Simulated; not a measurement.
# ScCl: single point with PBE

Crystal: ScCl.

```
Sc Cl
1.0
     1.73650    1.00257    8.90333
    -1.73650    1.00257    8.90333
     0.00000   -2.00514    8.90333
Sc Cl
2 2
Direct
  0.78887 0.78145 0.78790
  0.21310 0.21705 0.21186
  0.62507 0.59769 0.60890
  0.39591 0.40005 0.37662
```

The cell isn't the ideal one: atoms moved at random, drawn with an rms of 0.05 Å.

| Property | Result |
| --- | --- |
| Program | unnamed code |
| Task | single point |
| Functional | PBE |
| Potentials or basis | built-in PAW |
| Cutoff | 420 eV (not typed: the program's choice for these potentials) |
| k mesh | 9 × 9 × 9 |
| Occupations | fermi-dirac, width 0.05 eV |
| Spin | no spin polarisation |

```
Pressure               : 0.4 GPa
Largest force          : 0.476 eV/Å
Band gap on the k mesh : none (metal or under the smearing width)
```

Forces on the atoms (eV/Å):
```
Sc  -0.049  0.115 -0.232
Sc   0.115 -0.002  0.435
Cl  -0.104 -0.004 -0.465
Cl   0.038 -0.109  0.262
```

Stress tensor (GPa, compression positive):
```
 0.52  0.17 -0.32
 0.17  0.80  0.24
-0.32  0.24 -0.05
```

Levels at points of the mesh, in eV from the Fermi level:
```
           k point  band 16  band 17  band 18  band 19  band 20  band 21
(0.00, 0.00, 0.00)    -3.47    -2.19     0.18     1.41     1.46     1.57
```

Wall time 37 s on 2 threads of Intel(R) Xeon(R) Processor @ 2.70GHz, with other jobs on the host, peak memory 0.85 GiB.
